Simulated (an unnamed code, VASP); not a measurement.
## Two plane-wave programs on HBr

```
CELL_PARAMETERS angstrom
3.08222 -2.73567 0.00000
3.08222 2.73567 0.00000
0.00000 0.00000 5.48213
ATOMIC_POSITIONS crystal
H 0.92097 0.07903 0.82471
H 0.07903 0.92097 0.32471
Br 0.74608 0.25392 0.99629
Br 0.25392 0.74608 0.49629
```

Alike in both runs: task single point; functional PBE; k mesh 6 × 6 × 4; occupations gaussian, width 0.02 eV; no spin polarisation.

|  | VASP | unnamed code |
| --- | --- | --- |
| version | VASP 6.6.1 | unnamed code |
| potentials or method | VASP PAW PBE potentials, release 64 (H, Br) | scalar-relativistic, plane waves, PAW |
| plane-wave cutoff (eV) | 520 | 420 |
| valence electrons in the cell | 16 | 16 |

The unnamed code gave:

```
gap on the k mesh at the Fermi level (eV)       : 4.94
least direct gap on the mesh (eV)               : 4.94
pressure (GPa)                                  : 5.7
largest component of the traceless stress (GPa) : 4.64
rms of the force components (eV/Å)              : 1.759
```

Estimate VASP's values.

gap on the k mesh at the Fermi level (eV): 4.94; least direct gap on the mesh (eV): 4.94; pressure (GPa): 5.7; largest component of the traceless stress (GPa): 4.67; rms of the force components (eV/Å): 1.770.

Atom by atom the forces differ by 0.011 eV/Å (rms over components). With one functional, cell and mesh, what is left measures potentials, basis and numerics.

Caveats: forces of over 1 eV/Å show positions far from the minimum, so gaps and moduli don't describe the material at rest.

Time and hardware:

- unnamed code: 6 s of wall time on 1 thread (processor not recorded), started by `dft run input.yaml --threads 1 --pin off --max-ram 1331MiB --backend cpu --events-out ev --progress --plain --runs-dir out`.

Each time is that of a single run on a host shared with other jobs, which can slow it. A run may also have computed things that aren't shown. The unnamed code was a development build.
